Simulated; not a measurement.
# Is this MgSiH2O4 structure a true minimum?

The calculation used DFT PBE, scalar-relativistic, plane waves, PAW. Cutoff 420 eV; k points 6×8×6 on the computed 8-atom cell (Γ-centred); Gaussian smearing, width 0.02 eV; no spin polarisation.

The cell below (8 atoms, P2/m (No. 10)) is relaxed within its symmetry. It is a trial structure, and others of MgSiH2O4 can lie lower.

```
CELL_PARAMETERS angstrom
4.28150 0.00000 0.00251
0.00000 2.85599 0.00000
-0.26079 0.00000 4.76923
ATOMIC_POSITIONS crystal
Mg 0.50000 0.50000 0.50000
Si 0.00000 0.00000 0.00000
H 0.00000 0.00000 0.50000
H 0.50000 0.50000 0.00000
O 0.79621 0.00000 0.67000
O 0.20379 0.00000 0.33000
O 0.75588 0.50000 0.11898
O 0.24412 0.50000 0.88102
```

For the test it was strained at random by about 1.5 %, the atoms were moved at random (σ = 0.15 Å), and all was relaxed without symmetry on a coarse k mesh with 0.1 eV smearing.

(1) Is the structure stable against such a distortion?

Answers

(1) It doesn't return. The energy falls by 13 meV/atom on that mesh, the volume changes by +2.6 %, and the end has space group Pm (No. 6) at a loose tolerance. Relaxed again on a k mesh of 6×8×6, the new structure lies 13 meV/atom below the first. Space group Pm (No. 6), monoclinic, a = 4.356 Å, b = 2.856 Å, c = 4.820 Å, β = 93.5°. Mg has 5 O at 1.99–2.12 Å (next O at 2.29 Å); Si has 1 O at 1.70 Å and 5 O at 1.83–1.93 Å; H on Wyckoff site b (1 atom of the primitive cell) has 1 O at 1.03 Å; H on Wyckoff site a (1 atom of the primitive cell) has 1 O at 1.03 Å.

Space group Pm (No. 6). a = 4.356 Å, b = 2.856 Å, c = 4.820 Å, α = 90.00°, β = 93.46°, γ = 90.00°
| atom | site | symmetry | x | y | z |
| --- | --- | --- | --- | --- | --- |
| Mg | 1a | m | 0.5261 | 0.0000 | 0.5018 |
| Si | 1b | m | 0.9761 | 0.5000 | 0.0022 |
| H | 1b | m | 0.0507 | 0.5000 | 0.4748 |
| H | 1a | m | 0.4455 | 0.0000 | 0.9918 |
| O | 1b | m | 0.2160 | 0.5000 | 0.3304 |
| O | 1b | m | 0.7855 | 0.5000 | 0.6843 |
| O | 1a | m | 0.2345 | 0.0000 | 0.8820 |
| O | 1a | m | 0.7655 | 0.0000 | 0.1327 |

Cost: 4 runs of about 4.4 core-minutes in all, on Arm Neoverse V1 (shared hosts).